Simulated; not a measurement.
The system is YN.

```
Y N
1.0
     0.00000    2.64799    2.64799
     2.64799    0.00000    2.64799
     2.64799    2.64799    0.00000
Y N
1 1
Direct
  0.00000 0.00000 0.00000
  0.25000 0.25000 0.25000
```

The cell comes from a database or a generator and needn't be the stable form of this composition.

Base run:

| Property | Result |
| --- | --- |
| Program | unnamed code |
| Functional | HSE06 form with a typed share of exact exchange |
| Potentials or basis | built-in PAW |
| Cutoff | 420 eV (not typed: the program's choice for these potentials) |
| k mesh | 5 × 5 × 5 |
| Occupations | fermi-dirac, width 0.05 eV |
| Spin | no spin polarisation |

Its results: band gap on the k mesh 2.43 eV, indirect (least direct gap 2.69 eV); pressure -1.4 GPa.

Q: The run is repeated on the same cell with these changes: share of exact exchange from 0.05 to 0.4. What comes out?

A: Band gap on the k mesh 3.91 eV, indirect (least direct gap 4.27 eV); pressure -3.7 GPa.

Caveats: odd divisions of the mesh miss points on the zone boundary, where band edges often lie, so the gap on the mesh can be too wide; the PAW data sets come from PBE, with cores solved anew for the run's functional, which leaves a small shift of forces and pressure; the thresholds are loose for stress.

A k mesh can miss the band edges.

Time and hardware: two timed runs behind this (inputs of 2 atoms) took 17 s of wall time each, on 2 threads of Intel Xeon at 2.7 GHz. Launch command: `dft run input.yaml --threads 2 --pin off --max-ram 5632MiB --backend cpu --events-out ev --progress --plain --runs-dir out`. The hosts were shared, and the program was a development build.
